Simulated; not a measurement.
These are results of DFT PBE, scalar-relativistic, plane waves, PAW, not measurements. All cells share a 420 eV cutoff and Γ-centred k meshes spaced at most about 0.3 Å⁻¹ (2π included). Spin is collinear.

These are static total energies at zero pressure.

Compare these two cells of Cs2MnS2, each relaxed at this level.

A. (parallel moments up to 3.8 μB)

```yaml
crystal:
  lattice:
    - [5.83059, 0.00000, 0.00000]
    - [-2.91529, 5.04944, 0.00000]
    - [0.00000, 0.00000, 12.57635]
  atoms:
    - { symbol: Cs, position: [0.33333, 0.66667, 0.72498] }
    - { symbol: Cs, position: [0.33333, 0.66667, 0.27502] }
    - { symbol: Mn, position: [0.66667, 0.33333, 0.50000] }
    - { symbol: S, position: [0.66667, 0.33333, 0.32468] }
    - { symbol: S, position: [0.66667, 0.33333, 0.67532] }
```

B. (opposed moments near 3.8 μB on the magnetic atoms; signs in the order of the file 0 0 0 0 + − 0 0 0 0)

```yaml
crystal:
  lattice:
    - [4.68135, -6.83972, 0.00000]
    - [4.68135, 6.83972, 0.00000]
    - [0.00000, 0.00000, 9.36270]
  atoms:
    - { symbol: Cs, position: [0.00000, 0.50000, 0.25000] }
    - { symbol: Cs, position: [0.50000, 0.00000, 0.25000] }
    - { symbol: Cs, position: [0.50000, 0.00000, 0.75000] }
    - { symbol: Cs, position: [0.00000, 0.50000, 0.75000] }
    - { symbol: Mn, position: [0.00000, 0.00000, 0.00000] }
    - { symbol: Mn, position: [0.50000, 0.50000, 0.50000] }
    - { symbol: S, position: [0.16113, 0.83887, 0.00000] }
    - { symbol: S, position: [0.83887, 0.16113, 0.00000] }
    - { symbol: S, position: [0.66113, 0.33887, 0.50000] }
    - { symbol: S, position: [0.33887, 0.66113, 0.50000] }
```

Problem. Which would you expect to be lower, and how large is the difference?

Solution. B is lower, by 77 meV/atom. A has space group P-6m2 (No. 187), 74.1 Å³/atom and a gap of 0.66 eV on its mesh; B has space group I4/mmm (No. 139), 60.0 Å³/atom and a gap of 1.13 eV. Counting S atoms around Cs and Mn (those within 1.25 times the shortest such distance or 1.15 times the sum of covalent radii), A has Cs 3, Mn 2 and B has Cs 4, Mn 2. Their magnetic states differ too, which can make part of the margin. In A, Cs is surrounded by 3 S at 3.42 Å and 3 Mn at 4.40 Å; around Mn lie 2 S at 2.20 Å and 6 Cs at 4.40 Å; around S lie 1 Mn at 2.20 Å and 3 Cs at 3.42 Å. In B, Cs is surrounded by 4 S at 3.53 Å; Mn is surrounded by 2 S at 2.20 Å; S is surrounded by 1 Mn at 2.20 Å and 4 Cs at 3.53 Å. Both come from invented guesses. The lowest form computed isn't among them: it has space group Ibam (No. 72), 33.2 Å³/atom, is reached from a Materials Project cell and lies 260 meV/atom below the best shown.

No dispersion correction is applied, so the spacing and binding between layers, chains or molecules are poorly described (P-6m2), and this can change margins and order among such cells. Kohn–Sham gaps at this level usually fall short of measured ones. No Hubbard U is applied to the 3d shell of Mn. Another magnetic order may lie lower. Cells relaxed within their symmetry can be saddle points. Some candidate types were left out of the draw beforehand, so a known form may be missing.
